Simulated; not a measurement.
Convergence test, MnPt

All numbers below come from an electronic-structure code, DFT PBE, scalar-relativistic, plane waves, PAW.

```yaml
crystal:
  lattice:
    - [2.85264, -0.03604, 0.00325]
    - [-0.03604, 2.80124, 0.02502]
    - [0.00420, 0.03236, 3.71153]
  atoms:
    - { symbol: Mn, position: [0.98400, 0.98034, 0.98781] }
    - { symbol: Pt, position: [0.47843, 0.48183, 0.51782] }
```

- Γ-centred k-mesh: 10×10×8
- occupation rule: Gaussian smearing, 0.1 eV
- list of starting moments (μB, in atom order): 4.06 0.4
- check for lower electronic states after the SCF: on
- valence charge of the PAW sets: Mn 15, Pt 18

The atoms stay fixed while the plane-wave cutoff is varied. ΔE is the energy extrapolated to zero smearing, less that of the reference run (600 eV). The cell was strained and its atoms displaced at random, so that forces don't vanish. Spin–orbit coupling is left out. Pressure is positive in compression and holds a correction for the finite cutoff (Pulay stress).

Times are rough; the reference took 2.2 min on 1 thread of Arm Neoverse V1, on a shared host, peak memory 0.99 GiB.

(1) Tried: 200, 250, 300, 350, 420, 600 eV. From which plane-wave cutoff on does the energy per atom stay within 100, 10 and 1 meV of the reference?

Moments started parallel; other magnetic orders weren't tried and can lie lower.

Results:

(1) 350 for 100 meV, 420 for 10 meV, none but the reference for 1 meV. The reference itself isn't shown to be converged. At 420 eV, where the energy is within 10 meV, force components already agree to within 0.001 eV/Å, where the largest force is 0.825 eV/Å.

| cutoff (eV) | ΔE (meV/atom) | P (GPa) | largest change of a force component (eV/Å) | cell moment (μB) | plane waves at Γ | wall time (s) |
| --- | --- | --- | --- | --- | --- | --- |
| 200 | 9821 | 12.11 | 0.619 | 4.46 | 203 | 44 |
| 250 | 1392 | 8.55 | 0.172 | 4.20 | 267 | 50 |
| 300 | 142 | 3.34 | 0.034 | 4.19 | 353 | 61 |
| 350 | 10.7 | 3.28 | 0.000 | 4.18 | 441 | 71 |
| 420 | 2.65 | 3.28 | 0.001 | 4.18 | 579 | 89 |
| 600 | 0.00 | 3.27 | 0.000 | 4.18 | 1003 | 130 |